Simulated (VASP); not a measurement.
Input of a VASP 6.6.1 run:

Contents of INCAR:

```
PREC     = Accurate       # precision mode
ENCUT    = 520            # plane-wave cutoff, eV
EDIFF    = 1E-7           # SCF threshold, eV
ISMEAR   = 0              # smearing method
SIGMA    = 0.1            # smearing width, eV
LREAL    = F              # projectors in reciprocal space
LASPH    = T              # aspherical terms in the spheres
NELM     = 60             # most SCF steps
ALGO     = Normal         # electronic algorithm
ISIF     = 2              # what is computed and relaxed
LWAVE    = F              # write WAVECAR
LCHARG   = F              # write CHGCAR
GGA      = PE             # functional
NBANDS   = 18             # bands
```

Contents of KPOINTS:

```
Automatic mesh
0
Gamma
  12 12 12
```

The input POSCAR:

```
ScCd
1.0
    3.5429527263      0.0000000000      0.0000000000
    0.0000000000      3.5429527263      0.0000000000
    0.0000000000      0.0000000000      3.5429527263
Sc Cd
1 1
Direct
    0.5000000000      0.5000000000      0.5000000000
    0.0000000000      0.0000000000      0.0000000000
```

Potentials or basis: VASP PAW PBE potentials, release 64 (Sc_sv, Cd).

Command:

```console
$ cat potpaw_PBE.64/Sc_sv/POTCAR potpaw_PBE.64/Cd/POTCAR > POTCAR
$ mpirun -np 1 vasp_std > vasp.out
```

Question: Predict the band gap on the k mesh.

Answer: None (metal or under the smearing width).

Question: Predict the pressure.

Answer: 0.1 GPa.

The PBE single point behind this (2 atoms in its input) needed 40 s of wall time on one MPI rank of Intel Xeon Platinum 8488C (Sapphire Rapids). The host was shared with other jobs, which can slow a run.
